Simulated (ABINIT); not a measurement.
The system is CaO2.

```xyz
3
Lattice="-1.6401 1.6401 3.3576 1.6401 -1.6401 3.3576 1.6401 1.6401 -3.3576" Properties=species:S:1:pos:R:3 pbc="T T T"
Ca    0.0000    0.0000    3.3576
O     0.0000    0.0000    0.7524
O     0.0000    0.0000    5.9627
```

The cell comes from a database or a generator and needn't be the stable form of this composition.

| Property | Result |
| --- | --- |
| Program | ABINIT 10.8.3 (patched build) |
| Task | single point |
| Functional | PBE |
| Potentials or basis | JTH PAW PBE v2.0 |
| Cutoff | 626 eV |
| k mesh | 11 × 11 × 11 |
| Occupations | fermi-dirac, width 0.05 eV |
| Spin | no spin polarisation |

On this cell: pressure 2.3 GPa; largest force 0.103 eV/Å; band gap on the k mesh 2.92 eV, indirect (least direct gap 3.08 eV).

The same run follows on a disturbed copy (atoms moved at random, drawn with an rms of 0.05 Å):

```
CELL_PARAMETERS angstrom
-1.64012 1.64012 3.35757
1.64012 -1.64012 3.35757
1.64012 1.64012 -3.35757
ATOMIC_POSITIONS crystal
Ca 0.51393 0.49500 0.00514
O 0.11289 0.10862 0.99452
O 0.89507 0.88616 0.01294
```

Task: What changes?

Result: The energy moves by +6.4 meV/atom; pressure 1.0 GPa; largest force 0.887 eV/Å; band gap on the k mesh 2.61 eV, indirect (least direct gap 2.75 eV).

Forces in eV/Å, atoms in the order of the input:
```
Ca   0.061 -0.090 -0.028
O   -0.032  0.050 -0.858
O   -0.029  0.040  0.886
```

Stress tensor (GPa, compression positive):
```
 2.27 -0.01  0.12
-0.01  2.26  0.25
 0.12  0.25 -1.54
```

Caveats: an odd mesh through Γ misses points on the zone boundary, where band edges often lie.

Of two timed runs behind this (PBE single point; inputs of 3 atoms), the shorter took 84 s of wall time and the longer 8.3 min, on one thread of Arm Neoverse V2. Launch command: `abinit run.abi > log 2>&1`. The hosts were shared with other jobs.
